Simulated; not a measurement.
NiS (Millerite):

```
Ni S
1.0
     4.80950    2.77677    1.04997
    -4.80950    2.77677    1.04997
     0.00000   -5.55353    1.04997
Ni S
3 3
Cartesian
  1.2670 0.7315 0.2772
  0.0000 -1.4630 0.2772
  -1.2670 0.7315 0.2772
  -1.6218 -0.9363 1.9416
  0.0000 1.8727 1.9416
  1.6218 -0.9363 1.9416
```

```yaml
Program: an electronic-structure code
Task: relaxation of cell and atoms
Functional: revPBE
Dispersion: D4
Potentials_or_basis: built-in PAW
Cutoff: "420 eV (not typed: the program's choice for these potentials)"
k_mesh: 9 × 9 × 9
Occupations: fermi-dirac, width 0.05 eV
Spin: collinear spin, ferromagnetic start
Starting_moments: "[1.0, 1.0, 1.0, 0.0, 0.0, 0.0] μB"
```

At the start: volume 14.02 Å³/atom.

Where does the relaxation end?

It ends after 6 steps and the volume is 13.22 Å³/atom (-5.7 %); space group R3m (No. 160, to 0.05 Å); moment 0.00 μB per cell.

The path:
```tsv
step	energy change (eV)	largest force (eV/Å)	volume (Å³)
1	0.0000	0.2564	84.13
2	-0.0959	0.1840	81.52
3	-0.1260	0.0255	79.00
4	-0.1267	0.0110	79.35
5	-0.1267	0.0001	79.34
6	-0.1251	0.0002	79.34
```

Final structure:
```
Ni S
1.0
     4.70935    2.71895    1.03265
    -4.70935    2.71895    1.03265
     0.00000   -5.43789    1.03265
Ni S
3 3
Direct
  0.27045 0.00287 0.00287
  0.00287 0.00287 0.27045
  0.00287 0.27045 0.00287
  0.38695 0.72503 0.72503
  0.72503 0.72503 0.38695
  0.72503 0.38695 0.72503
```

Caveat: the plane-wave basis is chosen anew once the cell has moved, so the energies of steps on either side of that aren't comparable; the PAW data sets come from PBE, with cores solved anew for the run's functional, which leaves a small shift of forces and pressure; the starting moments weren't kept.

The revPBE+D4 cell relaxation behind this (6 atoms in its input) needed 3.3 min on 2 threads of Intel Xeon Platinum 8259CL (Skylake/Cascade Lake), with a peak memory of 0.77 GiB. Command: `dft run input.yaml --threads 2 --pin off --max-ram 5632MiB --backend cpu --events-out ev --progress --plain --runs-dir out`. The host was shared with other jobs. The program was a development build.
